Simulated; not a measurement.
**MnRh (P4/mmm): spiral energies by the generalised Bloch theorem**

```yaml
crystal:
  lattice:
    - [2.77893, 0.00000, 0.00000]
    - [0.00000, 2.77893, 0.00000]
    - [0.00000, 0.00000, 3.56000]
  atoms:
    - { symbol: Mn, position: [0.00000, 0.00000, 0.00000] }
    - { symbol: Rh, position: [0.50000, 0.50000, 0.50000] }
```

The source of the geometry is a structure as deposited in COD; atoms and cell stay fixed.

Settings: LDA, 12×12×8 k mesh, Fermi–Dirac smearing of 0.05 eV. PAW means the program on its default frozen-core files; LAPW is all-electron LAPW. Site moments are integrated in spheres about the atoms, whose radii differ between the methods. Start moments of the first PAW run (μB): Mn1 3.

Flat spirals without spin–orbit coupling: moments start in the xy plane and turn about z by q·R from cell to cell, and their directions inside a cell are free. q runs from Γ to X = (0.000, 0.500, 0.000) in reciprocal cell vectors. Energies count from each method's run at q = 0. Each q is a vector of the k mesh, and the mesh is shifted by q/2 where needed, so that both spin components are sampled on the same points as at q = 0.

| fraction of Γ–X | q (1/Å) | ΔF PAW (meV/cell) | ΔF LAPW (meV/cell) | largest moment, PAW (μB) |
| --- | --- | --- | --- | --- |
| 0.000 | 0.000 | 0.0 | 0.0 | 3.00 |
| 0.167 | 0.188 | -20.6 | -20.6 | 3.02 |
| 0.333 | 0.377 | -68.7 | -68.6 | 3.05 |
| 0.500 | 0.565 | ? | – | 3.05 |
| 0.667 | 0.754 | -139.5 | – | 3.04 |
| 0.833 | 0.942 | ? | – | 3.00 |
| 1.000 | 1.131 | -143.0 | – | 2.98 |

**Question.** Fill in "ΔF PAW (meV/cell)" for the row "0.500".

**Answer.** -113.3.

**Question.** What belongs in the row "0.833", column "ΔF PAW (meV/cell)"?

**Answer.** -146.5.

The lowest point lies at 0.833 of the way, 146.5 meV/cell under q = 0, so a modulated state wins along this line.

**Question.** The line ends at half a reciprocal vector. Fit ΔF(f) = A₁(1 − cos πf) + A₂(1 − cos 2πf) to the PAW points, leaving out f = 0.167. What does it give?

**Answer.** A₁ = -72.0 and A₂ = -21.1 meV/cell, with a worst miss of 1.6 meV. At f = 0.167 the fit gives -20.3 meV against the computed -20.6. In a Heisenberg model A₁ and A₂ sum the couplings to the first and second lattice planes normal to q.

**Question.** A further pair of PAW runs: cone of 15 degrees at 0.333 of the way from Γ to X (directions held, energy taken at the target), against the same at q = 0. What is the energy difference?

**Answer.** -5.2 meV/cell, with a largest moment of 3.01 μB.

The PAW files were made with PBE; the program remakes their cores once for the run's functional and then keeps them frozen. The runs typed with the search for lower states off end where their start leads. None of this fixes the real material's magnetic order: only patterns that fit the cell were computed, without spin fluctuations and on one mesh and smearing, with a functional that can overstate moments.

Run times: 12 timed runs behind this (inputs of 2 atoms) took 49 s to 8.9 min of wall time each (median 95 s), on 2 threads of Arm Neoverse V2 or Intel Xeon Platinum 8259CL (Skylake/Cascade Lake). Launch command: `dft run input.yaml --threads 2 --pin off --max-ram 5120MiB --backend cpu --events-out ev --progress --plain --runs-dir out`. The hosts were shared, and the program was a development build.
